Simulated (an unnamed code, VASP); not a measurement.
**Two plane-wave programs on Sb**

```
Sb
1.0
     3.24211    0.00000    0.00000
     0.00000    3.24211    0.00000
     0.00000    0.00000    3.24211
Sb
1
Direct
  0.00000 0.00000 0.00000
```

Alike in both runs: task relaxation of cell and atoms; functional LDA; k mesh 10 × 10 × 10; occupations fermi-dirac, width 0.05 eV; no spin polarisation.

```csv
,VASP,unnamed code
version,VASP 6.6.1,unnamed code
potentials or method,"VASP PAW LDA potentials, release 64 (Sb)","PAW with the unnamed code's default frozen-core files, scalar-relativistic"
plane-wave cutoff (eV),600,420
valence electrons in the cell,5,15
```

```tsv
	VASP	unnamed code	unnamed code less VASP
relaxed volume (Å³/atom)	28.15	28.05	-0.097
relaxed cell length with the largest relative difference (Å)	3.042	3.038	-0.0035
energy change over the relaxation (meV/atom)	-186	-190	-4.4
```

The two sets of potentials don't hold the same shells in valence. The unnamed code warned: «gradients_without_spin_orbit».

Caveats: the volume moved by over 15 % (VASP). Spin-orbit coupling is left out, which matters for the levels of Sb. LDA usually gives volumes a few per cent too small.

How long it took:

- unnamed code: 7.1 s of wall time on 1 thread of an Arm Neoverse V2, started by `dft run input.yaml --threads 1 --pin off --max-ram 2048MiB --backend cpu --events-out ev --progress --plain --runs-dir out`.

Each time is that of a single run on a host shared with other jobs, which can slow it. The unnamed code's time covers its whole relaxation, of 6 steps. The unnamed code was a development build. These times show the scale of the cost.
